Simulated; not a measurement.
The system is EuZn2P2.

```
Eu Zn P
1.0
     4.06419    0.00000    0.00000
    -2.03209    3.51969    0.00000
     0.00000    0.00000    6.91073
Eu Zn P
1 2 2
Direct
  0.00000 0.00000 0.00000
  0.33333 0.66667 0.63406
  0.66667 0.33333 0.36594
  0.33333 0.66667 0.27023
  0.66667 0.33333 0.72977
```

The cell is a database's computed one.

Base run:

| Item | Value |
| --- | --- |
| Program | unnamed code |
| Functional | PBEsol |
| Potentials or basis | built-in PAW |
| Cutoff | 420 eV (not typed: the program's choice for these potentials) |
| k mesh | 8 × 8 × 4 |
| Occupations | fermi-dirac, width 0.05 eV |
| Spin | collinear spin, ferromagnetic start |
| Starting moments | [7.0, 0.0, 0.0, 0.0, 0.0] μB |

Its results: band gap on the k mesh none (metal or under the smearing width); pressure -3.2 GPa; net moment 6.99 μB per cell; site moments Eu +6.72; Zn +0.00; P -0.02 μB; largest force 0.138 eV/Å.

Problem. The run is repeated on the same cell with these changes: functional from PBEsol to PBE; potentials or basis from built-in PAW to built-in PAW polarizable. What comes out?

Solution. Band gap on the k mesh none (metal or under the smearing width); pressure 0.5 GPa; net moment 7.00 μB per cell; site moments Eu +6.73; Zn +0.00; P -0.02 μB; largest force 0.202 eV/Å.

Caveats: spin-orbit coupling is left out, which moves the levels of the heavy elements; a cell with one magnetic atom can't hold antiferromagnetic order, which such compounds often take; without U or exact exchange the f levels are misplaced, which can close gaps and shift moments and volumes; the PAW data sets come from PBE, with cores solved anew for the run's functional, which leaves a small shift of forces and pressure (some runs).

Wall time of the runs with 5 atoms in the input: PBE band structure, 12 s; PBEsol band structure, 15 s. They ran on 2 threads of Intel Xeon Platinum 8581C (Emerald Rapids). Launch command: `dft run input.yaml --threads 2 --pin off --max-ram 5120MiB --backend cpu --events-out ev --progress --plain --runs-dir out`. The times give a sense of scale, and aren't a controlled comparison. The hosts were shared, so the times are rough. The program was a development build.
